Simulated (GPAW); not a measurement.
Crystal: LiBr.

```xyz
2
Lattice="0.0000 2.7506 2.7506 2.7506 0.0000 2.7506 2.7506 2.7506 0.0000" Properties=species:S:1:pos:R:3 pbc="T T T"
Br    2.7506    2.7506    2.7506
Li    0.0000    0.0000    0.0000
```

Base run:

| Quantity | Value |
| --- | --- |
| Program | GPAW 26.7.0 |
| Functional | HSE06 |
| Potentials or basis | GPAW PAW data sets (gpaw-data 1.2.1) |
| Cutoff | 600 eV |
| Basis | pw |
| k mesh | 6 × 6 × 6 |
| Occupations | fermi-dirac, width 0.05 eV |
| Spin | no spin polarisation |

Its results: band gap on the k mesh 6.06 eV, direct.

Problem. The run is repeated on the same cell with these changes: functional from HSE06 to PBE0. What comes out?

Solution. Band gap on the k mesh 6.84 eV, direct.

Time and hardware: of two timed runs behind this (inputs of 2 atoms), the shorter needed 10 min of wall time and the longer 12 min, on 8 MPI ranks of Arm Neoverse V2. The hosts were shared with other jobs, which can slow a run.
